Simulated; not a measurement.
# Defect calculation, host Bi2Se3

Method: DFT PBE, scalar-relativistic, plane waves, PAW. Settings: 420 eV cutoff, 2×2×2 k-mesh, shifted by half a step, Gaussian smearing of 0.01 eV, collinear spin.

Host crystal, relaxed:

```xyz
5
Lattice="2.0946 1.2093 10.5046 -2.0946 1.2093 10.5046 0.0000 -2.4186 10.5046" Properties=species:S:1:pos:R:3 pbc="T T T"
Bi    0.0000    0.0000   12.4560
Bi    0.0000    0.0000   19.0579
Se    0.0000    0.0000    0.0000
Se    0.0000    0.0000    6.9913
Se    0.0000    0.0000   24.5226
```

Supercell of 45 atoms, rows in host cell vectors: 2 0 -1; 1 0 -2; -3 3 0. Atoms relax at the host's cell, keeping the symmetry that the supercell leaves at the site. The cell is small, so energies carry finite-size errors of tenths of an eV. The host's Kohn–Sham gap is 0.70 eV. Atoms are taken from and returned to the elements' standard states.

Spin-orbit coupling is left out, which matters for the bands and energies of heavy elements.

The defect is a foreign atom on a Bi site at (0.395, 0.395, 0.395) of the host cell.

| charge | E_f at the valence band top (eV) | moment (μB) | largest move (Å) | atoms near the site |
| --- | --- | --- | --- | --- |
| 0 | 0.24 | 3.00 | 0.49 | 3 Se at 2.58 Å, 3 Se at 2.67 Å |

Question: Which element is it? Judge by the nearest distance in charge 0 and covalent radii.
A. Cr
B. Zn
C. P
D. Sc
E. Cl

Answer: A. The nearest neighbour is Se at 2.58 Å, and the summed covalent radii with Se are 2.22 Å for Cl, 2.59 Å for Cr, 2.27 Å for P, 2.90 Å for Sc, 2.42 Å for Zn, so Cr fits best. Bonds can miss such sums by a tenth of an ångström or more.

Cost: 2 runs of about 58 core-minutes in all, on AMD EPYC 9R45 (Zen 5) (shared hosts).